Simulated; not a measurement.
## Se on an O site in Ga2O3

All numbers are calculated (PBE, no spin polarisation, no spin-orbit coupling; PAW set soft_2, 420 eV, k-mesh 2×2×2 shifted by half a step), not measured.

The relaxed host crystal (Kohn–Sham gap 2.01 eV):

```
CELL_PARAMETERS angstrom
6.22706 -1.54163 0.00623
6.22706 1.54163 0.00623
-1.39797 0.00000 5.70892
ATOMIC_POSITIONS crystal
Ga 0.34150 0.34150 0.68582
Ga 0.65850 0.65850 0.31418
Ga 0.91007 0.91007 0.20527
Ga 0.08993 0.08993 0.79473
O 0.50397 0.50397 0.74331
O 0.49603 0.49603 0.25669
O 0.82630 0.82630 0.43566
O 0.17370 0.17370 0.56434
O 0.16351 0.16351 0.10920
O 0.83649 0.83649 0.89080
```

Supercell of 40 atoms, rows of the matrix [[0,-1,-1],[-2,1,0],[-2,2,-1]] times the cell vectors; Se on an O site at (0.504, 0.504, 0.743) in fractions of the cell above. Atoms are relaxed at the host's cell.

Distances from the Se atom (Å), by shell of the perfect crystal:

```csv
shell,perfect crystal,"relaxed, charge 0"
2 Ga,1.86,2.28
1 Ga,1.97,2.30
3 O,2.87 (2.84 to 2.89),3.05 (2.78 to 3.19)
4 O,2.96 (2.94 to 2.99),3.12 (2.79 to 3.46)
```

| charge | gap of the cell on the mesh (eV) | carriers |
| --- | --- | --- |
| 0 | 2.02 | none in the bands |

On this mesh the host's own supercell has a gap of 2.96 eV.

Formation energy of the neutral defect: 5.13 eV, taking atoms from and to the elements' standard states (no corrections for gases), so it belongs to those chemical potentials alone.

Caveats: semilocal functionals make gaps too small, which shifts levels too; small supercell, so energies and levels can be off by tenths of an eV; only one start was made, so other minima are possible.

Cost: 4 of the runs behind this (inputs of 10 to 40 atoms) took 5.2 s to 2.5 min of wall time each, on 8 threads of Arm Neoverse V1. Among them: PBE single point (40 atoms), 5.2 s; PBE cell relaxation (10 atoms), 41 s; PBE relaxation (40 atoms), 2.5 min. Launch command: `dft run input.yaml --threads 8 --pin off --max-ram 16384MiB --backend cpu --events-out ev --progress --plain --runs-dir out`. Each time covers all that its run computed. The machines were shared, so the times are rough. The program was a development build.
